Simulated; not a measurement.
Space group P4/nmm:1 (No. 129). a = 3.566 Å, b = 3.566 Å, c = 4.868 Å, α = 90.00°, β = 90.00°, γ = 90.00°
```
atom site symmetry x y z
  Fe    2a      -4m2  0.0000  0.0000  0.0000
   S    2c       4mm  0.5000  0.0000  0.2490
```

Equation of state of this FeS structure (not necessarily the ground state), with shape and atoms relaxed at each volume where symmetry leaves them free. It has no gap at any of these volumes. The calculation used an electronic-structure code, DFT PBE+D3(BJ), scalar-relativistic, plane waves, PAW.

Plane waves to 420 eV, a k mesh through Γ of 12×12×10 on the computed 4-atom cell and Gaussian smearing (0.10 eV); no spin polarisation.

```
V (Å³/atom) E − E(largest V) (meV/atom) P (GPa)
     13.616                        26.81     8.00
     14.080                         7.81     5.26
     14.544                        -4.03     3.10
     15.009                       -10.23     1.37
     15.473                       -12.10     0.00
     15.937                       -10.74    -0.95
     16.401                        -7.10    -1.60
     17.020                         0.00    -2.10
```

Question: Fit a third-order Birch–Murnaghan equation to E(V).

Answer: V0 = 15.49 Å³/atom, B0 = 36 GPa, B0' = 9.2. B0' is unusual or poorly fixed by this range.

This form isn't the usual stable structure of the compound, though it has been observed.

Cost: 8 runs of about 5.5 core-minutes in all, on Intel Xeon 6975P-C (Granite Rapids) (shared hosts).